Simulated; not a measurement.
## TiCo3: what a set of calculations says

Plane-wave DFT with scalar-relativistic PAW potentials. The crystal relaxes under PBE to Pm-3m with a = 3.605 Å, 11.71 Å³/atom. Collinear spin; the largest site moment is 1.11 μB.

```xyz
4
Lattice="3.6047 0.0000 0.0000 0.0000 3.6047 0.0000 0.0000 0.0000 3.6047" Properties=species:S:1:pos:R:3 pbc="T T T"
Ti    0.0000    0.0000    0.0000
Co    0.0000    1.8024    1.8024
Co    1.8024    0.0000    1.8024
Co    1.8024    1.8024    0.0000
```

Each line comes from a run of its own, at the level named and at that level's relaxed cell.

- Compression. r2SCAN: B0 = 199 GPa, B' = 4.9.
- Elasticity. LDA: B = 257, G = 123, E = 319 GPa, ν = 0.29 (Hill).
- Under pressure. r2SCAN: at 40 GPa the volume is 86.6 % of its rest value, relaxed within the start's symmetry (group found there: Pm-3m).

All values are for 0 K without zero-point motion.

Timing: 13 of the runs behind this (inputs of 4 atoms) needed 93 s to 6.6 min of wall time each (median 2.5 min), on 1 to 2 threads of various AMD EPYC, Arm Neoverse and Intel Xeon processors. The hosts were shared, so the times are rough. The program was a development build.
